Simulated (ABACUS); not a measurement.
**NiI2: equation of state with PBE**

The system is NiI2.

```
I Ni
1.0
     1.94600    1.12352    6.54467
    -1.94600    1.12352    6.54467
     0.00000   -2.24705    6.54467
I Ni
2 1
Direct
  0.75000 0.75000 0.75000
  0.25000 0.25000 0.25000
  0.00000 0.00000 0.00000
```

- Program: ABACUS 3.10.1
- Task: equation of state
- Functional: PBE
- Potentials or basis: SPMS ONCV 1.0 PBE
- Cutoff: 1361 eV
- Density cutoff: 5442 eV
- Basis: DZP LCAO (the cutoffs set its grid)
- k mesh: 7 × 7 × 7
- Occupations: fermi-dirac, width 0.05 eV
- Spin: collinear spin, ferromagnetic start
- Starting moments: [0.0, 0.0, 1.0] μB
- Orbital files: I I_confined-atom_8au_2s2p1d.orb, Ni Ni_confined-atom_7au_3s2p2d1f.orb
- Radial cutoff of the potentials (pseudo_rcut): 10 bohr
- SCF threshold on the density: 1e-07
- Max SCF steps: 100
- Eigensolver: scalapack_gvx
- Mixing: broyden
- Mixing share: 0.4
- Symmetry key: 1

```
Equilibrium volume                        : 29.15 Å³/atom
Bulk modulus at fixed shape and positions : 39 GPa
Pressure derivative of the bulk modulus   : 4.1
```

Energy against volume, from the lowest point:
| volume (Å³/atom) | energy (meV/atom) |
| --- | --- |
| 26.901 | 24.33 |
| 27.473 | 13.08 |
| 28.046 | 5.49 |
| 28.618 | 1.24 |
| 29.191 | 0.00 |
| 29.763 | 1.51 |
| 30.335 | 5.45 |

All runs of the series together: 4.7 min on 4 threads of AMD EPYC 9R45 96-Core Processor (Zen 5), on a shared host.

Caveat: the atomic orbitals were generated for these runs and aren't a published set; the cell was scaled at fixed shape and fractional positions, which overstates the stiffness of a crystal with free parameters, most of all of layers and chains; the basis of atomic orbitals isn't converged, which shifts pressures, moduli and gaps. Spin-orbit coupling is left out, which matters for the levels of I.
